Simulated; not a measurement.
Clean, relaxed (001) surface of MoS$_{2}$, space group R3m (No. 160) (top face towards +c; atoms held fixed, by place in the list: 1, 2, 3):

```yaml
crystal:
  lattice:
    - [3.15295, 0.00000, 0.00000]
    - [-1.57647, 2.73053, 0.00000]
    - [0.00000, 0.00000, 26.12377]
  atoms:
    - { symbol: S, position: [0.33333, 0.66667, 0.32537] }
    - { symbol: Mo, position: [0.66667, 0.33333, 0.38526] }
    - { symbol: S, position: [0.33333, 0.66667, 0.44508] }
    - { symbol: S, position: [0.00000, 0.00000, 0.55620] }
    - { symbol: Mo, position: [0.33333, 0.66667, 0.61611] }
    - { symbol: S, position: [0.00000, 0.00000, 0.67614] }
```

Level of theory: DFT PBE+D3(BJ), scalar-relativistic, plane waves, PAW. Cutoff 420 eV; k points 9×9×1 on the computed 6-atom cell (Γ-centred); Gaussian smearing, width 0.05 eV; no spin polarisation. The cell repeats along c with a dipole correction in the vacuum.

CO is adsorbed on the top face, one adsorbate per 8.6 Å², and relaxed from 3 starting sites (fractions of a and b). The adsorption energy is E(slab + adsorbate) − E(slab) − E(free adsorbate, spin-polarised where open-shell). Heights count from the highest slab atom after relaxation. With the adsorbate the cell is lengthened along c to keep the vacuum.

| start | ends at | E_ads (eV) | height (Å) |
| --- | --- | --- | --- |
| top (S) at (0.00, 0.00) | not bound | -0.03 | 3.70 |
| hollow (S-S-S) at (0.67, 0.33) | not bound | -0.06 | 3.13 |
| bridge (S-S) at (0.50, 0.00) | not bound | -0.06 | 3.12 |

It doesn't bind at this level of theory (ends above -0.1 eV count as unbound). Neighbouring adsorbates stand only 3.2 Å apart, and their interaction, mostly repulsion this close, counts into E_ads, so a lone one may still bind weakly.

Each end is the local minimum or symmetric point that its start leads to.

Wall time of the runs, where recorded: PBE+D3(BJ) cell relaxation (3 atoms), 31 s on one thread; PBE+D3(BJ) relaxation (5 runs, 2 to 8 atoms), 12 s to 5.5 min each on 1 to 2 threads. They ran on Arm Neoverse V1 or Intel Xeon 6975P-C (Granite Rapids), where recorded. Launch command of the longest: `dft run input.yaml --threads 2 --pin off --max-ram 5120MiB --backend cpu --events-out ev --progress --plain --runs-dir out`. The times give a sense of scale, and aren't a controlled comparison. Some hosts were shared with other jobs. The program was a development build.
